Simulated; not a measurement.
S vacancy in SnS₂

Level of theory: DFT PBE+D3(BJ), scalar-relativistic, plane waves, PAW. Settings: 420 eV cutoff, 2×2×2 k-mesh, Gaussian smearing of 0.01 eV, collinear spin in charge +1, -1 alone.

Host crystal, relaxed:

```
Sn S
1.0
     3.66851    0.00000    0.00000
    -1.83425    3.17702    0.00000
     0.00000    0.00000   11.65268
Sn S
2 4
Direct
  0.33333 0.66667 0.62508
  0.66667 0.33333 0.12508
  0.66667 0.33333 0.75188
  0.33333 0.66667 0.25188
  0.00000 0.00000 0.99804
  0.00000 0.00000 0.49804
```

Supercell of 24 atoms, rows in host cell vectors: 0 2 0; -2 -2 0; 0 0 1. Atoms relax at the host's cell from a start displaced at random by 0.05 Å near the defect, so other minima may exist. The cell is small, so energies carry finite-size errors of tenths of an eV. The host's Kohn–Sham gap is 1.07 eV. Atoms are taken from and returned to the elements' standard states. Charged cells are corrected for image charges with the computed static dielectric tensor (mean 15.0) and aligned with the host's potential at far atoms (alignment terms reach 0.91 eV; the program doubts the alignment in some charges, where it is up to 0.91 eV). No band-filling term is added, and the Fermi level counts from the host's valence band top.

Starting moments were lost in some runs.

Defect: S vacancy at (0.667, 0.333, 0.752) of the host cell.

(1) What is the formation energy of the neutral defect?

(2) Does the neutral defect carry a moment, and how do its surroundings relax?

(3) Charges +2, +1, 0, -1 were computed. Which is stable where in the gap?

## Answers

(1) 1.70 eV.

(2) The neutral run had no spin polarisation, so a moment wasn't tested. The nearest neighbours before are 3 Sn at 2.58 Å; after relaxation the atoms near the site are 1 Sn at 2.05 Å, 2 Sn at 2.89 Å; the largest move is 0.69 Å.

(3) Among the charges computed the stable one is +2 at the valence band top, changing to +1 at 0.41 eV, changing to 0 at 0.61 eV. In charge -1 the extra carrier would gain by moving to a band edge of the host, so it isn't bound in the gap. In charge +1, -1 the cell has partly filled bands: a level of the defect may be part filled, the carrier may sit in the host's bands, or levels may cross between the k points, so transitions that involve it are doubtful. Without the alignment that the program doubts, the level (+2/+1) would lie at -0.50 eV, outside the gap, so these runs don't decide whether the defect changes charge there. Without the alignment that the program doubts, the level (0/-1) would lie at 0.91 eV, inside the gap, so these runs don't decide whether the defect changes charge there. Other sites of the defect weren't tried. Levels between neighbouring charges: (+2/+1) 0.41 eV, (+1/0) 0.61 eV, (0/-1) 1.18 eV.

Wall time of the runs, where recorded: PBE+D3(BJ) single point (24 atoms), 5.9 s; PBE+D3(BJ) relaxation (4 runs, 23 atoms), 52 s to 2.9 min each. They ran on 4 threads of Arm Neoverse V2. Launch command: `dft run input.yaml --threads 4 --pin off --max-ram 10240MiB --backend cpu --events-out ev --progress --plain --runs-dir out`. This isn't a like-for-like benchmark. The machines were shared with other jobs. The program was a development build.
